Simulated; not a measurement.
Clean, relaxed (001) surface of GaN, space group P6_3mc (No. 186) (top face towards +c; atoms held fixed, by place in the list: 1, 2, 3, 4):

```xyz
8
Lattice="3.1826 0.0000 0.0000 -1.5913 2.7562 0.0000 0.0000 0.0000 25.4180" Properties=species:S:1:pos:R:3 pbc="T T T"
N     0.0000    1.8375    8.5000
Ga    1.5913    0.9187    9.1398
N     1.5913    0.9187   11.0927
Ga    0.0000    1.8375   11.7325
N     0.0000    1.8375   13.7514
Ga    1.5913    0.9187   14.3051
N     1.5913    0.9187   16.3560
Ga    0.0000    1.8375   16.9240
```

Method: DFT PBEsol, scalar-relativistic, plane waves, PAW. Plane waves to 420 eV, a k mesh through Γ of 9×9×1 on the computed 8-atom cell and Gaussian smearing (0.05 eV); no spin polarisation. The cell repeats along c with a dipole correction in the vacuum.

With the adsorbate the run is spin-polarised, so any moments that the slab's own atoms take up count into E_ads.

The adsorption energy is E(slab + adsorbate) − E(slab) − E(free adsorbate, spin-polarised where open-shell). With the adsorbate the cell is lengthened along c to keep the vacuum.

**Question.** N (atom) is put at the hollow (Ga-N) at (0.00, 0.00) site, one adsorbate per 8.8 Å². What structure does it relax to?

**Answer.** E_ads = -2.58 eV. Contacts: N–Ga 2.08 Å.

```yaml
crystal:
  lattice:
    - [3.18258, 0.00000, 0.00000]
    - [-1.59129, 2.75619, 0.00000]
    - [0.00000, 0.00000, 27.41796]
  atoms:
    - { symbol: N, position: [0.33333, 0.66667, 0.31002] }
    - { symbol: Ga, position: [0.66667, 0.33333, 0.33335] }
    - { symbol: N, position: [0.66667, 0.33333, 0.40458] }
    - { symbol: Ga, position: [0.33333, 0.66667, 0.42791] }
    - { symbol: N, position: [0.33333, 0.66667, 0.49866] }
    - { symbol: Ga, position: [0.66667, 0.33333, 0.52303] }
    - { symbol: N, position: [0.66667, 0.33333, 0.59286] }
    - { symbol: Ga, position: [0.33333, 0.66667, 0.62717] }
    - { symbol: N, position: [0.00000, 0.00000, 0.66243] }
```

Each end is the local minimum or symmetric point that its start leads to. This ideal cut is polar: the work functions of its two faces differ by 3.8 eV. Real polar faces reconstruct or get covered, and then bind electron donors or acceptors far more weakly.

For at least one of the starts the bottom face's work function also shifts by over 0.1 eV: the slab is too thin to screen the adsorbate, so the work functions aren't converged with thickness.

The ends differ in their magnetic moment (3.0, 1.4, 1.5 μB a cell), so part of the order can come from the spin state that each run reached.

Spin polarisation was left out for GaN (a zero moment there is imposed), and a magnetic state may lie lower. Semilocal functionals without U can misjudge the magnetic state of such a slab.

Cost: 4 runs of about 5.3 core-minutes in all, on AMD EPYC 9R45 (Zen 5) (shared hosts).